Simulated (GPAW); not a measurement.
# Ta2O5 (Pmmm) in GPAW: notebook

One crystal, Ta2O5, is run at these levels: LDA; tasks: dielectric tensor.

Everything below comes from runs of GPAW 26.7.0. Logs are shortened: lines on timing, memory, paths and dates and some standing lists are left out, and cuts for length are marked. The log counts tension as positive stress, the text compression.

**1. The crystal as given**

Symmetry: Pmmm, No. 47, orthorhombic system. The conventional cell has a = 3.602 Å, b = 3.817 Å, c = 6.090 Å, α = 90.00°, β = 90.00°, γ = 90.00°. Ta (site symmetry mmm) has 6 O at 1.80 to 1.94 Å as nearest neighbours. Ta (site symmetry mmm) has 6 O at 1.91 to 2.11 Å as nearest neighbours. Around O (site symmetry mmm) lie 2 Ta at 1.91 Å. Around O (site symmetry mmm) lie 2 Ta at 1.80 Å. O (site symmetry mmm) has 2 Ta at 1.91 Å as nearest neighbours. O (site symmetry mm2) is surrounded by 3 Ta at 1.94 to 2.11 Å and 1 O at 2.20 Å.

**2. Dielectric tensor, LDA**

File run.py:

```python
import numpy as np
from ase import Atoms
from ase.dft.bandgap import bandgap
from ase.io import write
from gpaw import GPAW, PW
from gpaw.response.df import DielectricFunction

atoms = Atoms(['Ta', 'Ta', 'O', 'O', 'O', 'O', 'O'],
              cell=[[3.6019381217, 0.0, 0.0],
                    [0.0, 3.8174470657, 0.0],
                    [0.0, 0.0, 6.0900868379]],
              scaled_positions=[[0.0, 0.0, 0.0],
                                [0.5, 0.0, 0.5],
                                [0.0, 0.5, 0.0],
                                [0.5, 0.0, 0.0],
                                [0.5, 0.5, 0.5],
                                [0.0, 0.0, 0.681],
                                [0.0, 0.0, 0.319]],
              pbc=True)

calc = GPAW(mode=PW(550),
            xc='LDA',
            kpts={'size': (5, 5, 3), 'gamma': True},
            occupations={'name': 'fermi-dirac', 'width': 0.001},
            nbands=49,
            convergence={'density': 1e-06},
            maxiter=150,
            txt='gpaw.txt')
atoms.calc = calc
energy = atoms.get_potential_energy()
calc.write('gs.gpw')
write('result.traj', atoms)
print(f'Energy: {energy:.6f} eV')
print('Fermi level:', round(calc.get_fermi_level(), 4), 'eV')
print(f'Gap: {bandgap(calc)[0]:.4f} eV, direct: {bandgap(calc, direct=True)[0]:.4f} eV')

for size in [(5, 5, 3)]:
    name = 'x'.join(str(n) for n in size)
    dense = calc.fixed_density(kpts={'size': size, 'gamma': True},
                               nbands=90, convergence={'bands': 84, 'eigenstates': 1e-7},
                               update_fermi_level=True, txt=f'dense-{name}.txt')
    dense.write(f'{name}.gpw', mode='all')
    df = DielectricFunction(f'{name}.gpw', frequencies=np.array([0.0]), hilbert=False, eta=0.001,
                            ecut=80, nbands=84, intraband=False, txt=f'df-{name}.txt')
    for xc in ['RPA']:
        for direction in ['x', 'y', 'z', [0, 1, 1], [1, 0, 1], [1, 1, 0]]:
            e0, e = df.get_macroscopic_dielectric_constant(xc=xc, direction=direction)
            print(f'{name} {xc} {direction}: {e0:.4f} without, {e:.4f} with local fields')
```

Potentials or basis: the program's PAW data sets (release 1.2.1) made for this functional, pw.

Started as:

```sh
> OMP_NUM_THREADS=1 python run.py
```

gpaw.txt:

```text
__  _  _
 | _ |_)|_||  |
 |__||  | ||/\| - 26.7.0

Input parameters:
  mode=PW(ecut=550.0),
  convergence={'density': 1e-06},
  kpts=MonkhorstPack(size=(5, 5, 3), gamma=True),
  maxiter=150,
  nbands=49,
  occupations=Occupations(name='fermi-dirac', width=0.001),
  xc=XC(name='LDA')

Diagonalizing LCAO Hamiltonian
Converting LCAO to pw mode
   .--------.
  /|        |
 * |        |
 | |        |
 O |   O    |
 | |  Ta    |
 | |        |
 O .--------.
 |/        /
 Ta---O---*

Atoms  # Å, Bohr magnetons
|   | symbol |        x |        y |        z |    initial magnetic moments |
|---|--------|----------|----------|----------|-----------------------------|
| 0 |     Ta | 0.000000 | 0.000000 | 0.000000 | ( 0.0000,  0.0000,  0.0000) |
| 1 |     Ta | 1.800969 | 0.000000 | 3.045043 | ( 0.0000,  0.0000,  0.0000) |
| 2 |      O | 0.000000 | 1.908724 | 0.000000 | ( 0.0000,  0.0000,  0.0000) |
| 3 |      O | 1.800969 | 0.000000 | 0.000000 | ( 0.0000,  0.0000,  0.0000) |
| 4 |      O | 1.800969 | 1.908724 | 3.045043 | ( 0.0000,  0.0000,  0.0000) |
| 5 |      O | 0.000000 | 0.000000 | 4.147349 | ( 0.0000,  0.0000,  0.0000) |
| 6 |      O | 0.000000 | 0.000000 | 1.942738 | ( 0.0000,  0.0000,  0.0000) |

Unit cell  # Å
| periodic |        x |        y |        z |  lengths |    angles |
|----------|----------|----------|----------|----------|-----------|
|      yes | 3.601938 | 0.000000 | 0.000000 | 3.601938 | 90.000000 |
|      yes | 0.000000 | 3.817447 | 0.000000 | 3.817447 | 90.000000 |
|      yes | 0.000000 | 0.000000 | 6.090087 | 6.090087 | 90.000000 |

Number of symmetries: 8
Symmetry operations  # r_c * U_cc + t_c -> r_c
|   | kind |            matrix            |
|---|------|------------------------------|
| 0 |  E   |  1, 0, 0,  0, 1, 0,  0, 0, 1 |
| 1 |  σ   |  1, 0, 0,  0, 1, 0,  0, 0,-1 |
| 2 |  σ   |  1, 0, 0,  0,-1, 0,  0, 0, 1 |
| 3 |  C2  |  1, 0, 0,  0,-1, 0,  0, 0,-1 |
| 4 |  σ   | -1, 0, 0,  0, 1, 0,  0, 0, 1 |
| 5 |  C2  | -1, 0, 0,  0, 1, 0,  0, 0,-1 |
| 6 |  C2  | -1, 0, 0,  0,-1, 0,  0, 0, 1 |
| 7 |  i   | -1, 0, 0,  0,-1, 0,  0, 0,-1 |

BZ-sampling:
  Number of BZ points: 75
  Number of IBZ points: 18

  Monkhorst-Pack size: [5, 5, 3]
  Monkhorst-Pack shift: [0, 0, 0]

K-points  # in reciprocal-cell coordinates
|     |                                coordinates |     weight |
|-----|--------------------------------------------|------------|
|   0 | (  0.00000000,   0.00000000,   0.00000000) | 0.01333333 |
|   1 | (  0.00000000,   0.00000000,   0.33333333) | 0.02666667 |
|   2 | (  0.00000000,   0.20000000,   0.00000000) | 0.02666667 |
|   3 | (  0.00000000,   0.20000000,   0.33333333) | 0.05333333 |
|   4 | (  0.00000000,   0.40000000,   0.00000000) | 0.02666667 |
|   5 | (  0.00000000,   0.40000000,   0.33333333) | 0.05333333 |
|   6 | (  0.20000000,   0.00000000,   0.00000000) | 0.02666667 |
|   7 | (  0.20000000,   0.00000000,   0.33333333) | 0.05333333 |
|   8 | (  0.20000000,   0.20000000,   0.00000000) | 0.05333333 |
|   9 | (  0.20000000,   0.20000000,   0.33333333) | 0.10666667 |
| ... |                                            |            |
|  17 | (  0.40000000,   0.40000000,   0.33333333) | 0.10666667 |

Plane wave coefficients: 2464
Cutoff: 550.0 eV

Spin-components: 1 (collinear spins)
Bands:           49
Projectors:      37
Spin-degeneracy: 2
Datatype:        complex128

Parallelization:
  kpt:    1
  domain: 1
  band:   1

Density:
  Valence electrons: 56.0
  Components: 1
  Grid points: [20 21 35]
  Charge: 0.0  # |e|

Potential:
  Grid points: [20 21 35]

species:
  Ta:
    name:    Tantalum
    Z:       73.0
    valence: 13
    core:    60
    charge:  0.0  # [|e|]
    compensation charges:
      type: gauss
      rc: 0.42  # [Å]
      lmax: 2
    cutoffs:
      filter: 2.36  # [Å]
      core: 3.45  # [Å]
    projectors
    | kind |    occ | energy [eV] | rcut [Å] |
    |------|--------|-------------|----------|
    |   5s |  2.000 |     -72.979 |    1.365 |
    |   6s |  2.000 |      -5.599 |    1.365 |
    |   5p |  6.000 |     -39.590 |    1.349 |
    |   6p |  0.000 |      -1.483 |    1.349 |
    |   5d |  3.000 |      -3.794 |    1.307 |
    |    d |        |      23.417 |    1.307 |

    Using partial waves for Ta as LCAO basis

  O:
    name:    Oxygen
    Z:       8.0
    valence: 6
    core:    2
    charge:  0.0  # [|e|]
    compensation charges:
      type: gauss
      rc: 0.21  # [Å]
      lmax: 2
    cutoffs:
      filter: 1.17  # [Å]
      core: 0.83  # [Å]
    projectors
    | kind |    occ | energy [eV] | rcut [Å] |
    |------|--------|-------------|----------|
    |   2s |  2.000 |     -23.752 |    0.688 |
    |   2p |  4.000 |      -9.195 |    0.598 |
    |    s |        |       3.459 |    0.688 |
    |    p |        |      18.016 |    0.598 |
    |    d |        |       0.000 |    0.619 |

    Using partial waves for O as LCAO basis

Reference energy: -857984.179505  # eV

eigensolver:
  PPCG
  Converge bands: occupied
  niter=2

density mixing:
  MSR1-Mixer
  Pratt-step length: 0.05
  Maximum mixing coefficient: 0.75
  Old densities: 10
  SVD Regularization: 0.005
  Good broyden scale: 1.0
  Trust region scale: 1.0
  Backstep threshold: 4.0
  History deletion threshold: 6.0
  Fourier metric: weight=20.0, sigma=0.015

occupation numbers:
  Fermi-Dirac:
    width: 0.0010  # eV

poisson solver:
  ecut: 4400.0  # eV

xc functional:
  name: None

convergence criteria:
- Maximum integral of absolute [dens]ity change: 1e-06 electrons / valence electron
- Maximum [total energy] change in last 3 cyles: 0.0005 eV / valence electron
- Maximum integral of absolute [eigenst]ate change: 4e-08 eV^2 / valence electron
maximum number of iterations: 150

SCF iterations
|iter     | |      energy | eigst |  dens |
|---------|-|-------------|-------|-------|
|iter:   1| |  -79.861915 | +0.18 |       |
|iter:   2| |  -76.760790 | -1.64 | -0.78 |
|iter:   3| |  -68.660623 | -0.79 | -0.83 |
|iter:   4| |  -68.520963 | -2.11 | -1.48 |
|iter:   5| |  -68.441754 | -2.64 | -1.69 |
|iter:   6| |  -68.428881 | -3.25 | -2.06 |
|iter:   7| |  -68.425583c| -4.44 | -2.63 |
|iter:   8| |  -68.425220c| -4.92 | -2.98 |
|iter:   9| |  -68.425184c| -5.99 | -3.35 |
|iter:  10| |  -68.425184c| -7.07 | -4.09 |
|iter:  11| |  -68.425183c| -7.83c| -4.45 |
|iter:  12| |  -68.425183c| -7.76c| -4.88 |
|iter:  13| |  -68.425183c| -8.53c| -5.48 |
|iter:  14| |  -68.425183c| -9.47c| -6.17c|

Converged in 14 steps
Energy contributions relative to reference atoms: (reference = -857984.179505)

Energy contributions:
  Kinetic:          90.082068
  Coulomb:         -94.626539
  Zero:              0.259388
  External:          0.000000
  Xc:              -64.140100
  Entropy:          -0.000000
  Spinorbit:         0.000000
  ----------------------------
  Free energy:     -68.425183
  Extrapolated:    -68.425183

dipole moment: (-43.302208, -59.759547, -56.143235)  # |e|*Ang

Fermi level: 6.151
Eigenvalues  # (at kpt = [0.000, 0.000, 0.000])
| band index |      eig [eV] | occ [0-2] |
|------------|---------------|-----------|
|          0 |       -63.597 |     2.000 |
|        ... |               |           |
|         20 |         3.269 |     2.000 |
|         21 |         3.609 |     2.000 |
|         22 |         3.793 |     2.000 |
|         23 |         4.341 |     2.000 |
|         24 |         4.491 |     2.000 |
|         25 |         5.158 |     2.000 |
[... 8 lines left out ...]
|         34 |        11.628 |     0.000 |
|         35 |        12.456 |     0.000 |
|        ... |               |           |
|         48 |        23.381 |     0.000 |

Gap: 0.455 eV
Transition (v -> c):
  (s=0, k=17, n=27, [0.40, 0.40, 0.33]) -> (s=0, k=12, n=28, [0.40, 0.00, 0.00])
Direct/indirect transitions are different
Direct gap: 0.641 eV
Transition at: (s=0, k=16, n=27, [0.40, 0.40, 0.00])
# Writing to gs.gpw (mode='')
```

stdout:

```text
Energy: -68.425183 eV
Fermi level: 6.1513 eV
Gap: 0.4546 eV, direct: 0.6413 eV
5x5x3 RPA x: 6.4472 without, 6.2156 with local fields
5x5x3 RPA y: 8.0091 without, 7.7148 with local fields
5x5x3 RPA z: 5.6373 without, 5.4267 with local fields
5x5x3 RPA [0, 1, 1]: 6.8232 without, 6.5708 with local fields
5x5x3 RPA [1, 0, 1]: 6.0423 without, 5.8211 with local fields
5x5x3 RPA [1, 1, 0]: 7.2282 without, 6.9652 with local fields
```

df-5x5x3.txt:

```text
FrequencyGridDescriptor(from 0.000 to 0.000 eV, 1 points)
FrequencyGridDescriptor(from 0.000 to 0.000 eV, 1 points)

Calculating chi0 body with:
    Ground state adapter containing:
    Number of spins: 1
    Number of kpoints: 75
    Number of irreducible kpoints: 18
    Number of completely occupied states: 28
    Number of partially occupied states: 28

    Linear response parametrization:
    q_c: [0.0, 0.0, 0.0]
    Number of frequency points: 1
    Planewave cutoff: 80.0
    Number of bands: 84
    Number of planewaves: 137
    Broadening (eta): 0.001

Integrating chi0 body.

Symmetries of q_c:
    Direct symmetries (Uq -> q): 8
    Indirect symmetries (TUq -> q): 0
In total 8 allowed symmetries.

Integral kind: response function

Calculating chi0 optical extensions with:
    Ground state adapter containing:
    Number of spins: 1
    Number of kpoints: 75
    Number of irreducible kpoints: 18
    Number of completely occupied states: 28
    Number of partially occupied states: 28

    Linear response parametrization:
    Number of frequency points: 1
    Planewave cutoff: 80.0
    Number of bands: 84
    Number of planewaves: 137
    Broadening (eta): 0.001
Integrating chi0 head and wings.

Symmetries of q_c:
    Direct symmetries (Uq -> q): 8
    Indirect symmetries (TUq -> q): 0
In total 8 allowed symmetries.

Integral kind: response function wings

Finished calculating chi0
```

It took 3.4 min on 1 thread of Arm Neoverse V1, shared host; peak memory 0.45 GiB.

What came out:

```yaml
Free_energy: -68.4252 eV
Band_gap_on_the_k_mesh: 0.45 eV, indirect (least direct gap 0.64 eV)
Electronic_dielectric_tensor_diagonal: 6.22, 7.71, 5.43
```

Electronic dielectric tensor:
```
6.22 0.00 0.00
0.00 7.71 0.00
0.00 0.00 5.43
```

Caveat: the gap is small at this level, which inflates the dielectric constant; the long-wavelength limit can be off by several per cent where d states take part; spin-orbit coupling is left out, which moves the levels of the heavy elements; an odd mesh through Γ misses points on the zone boundary, where band edges often lie.

(Continued in part 2 of 2.)
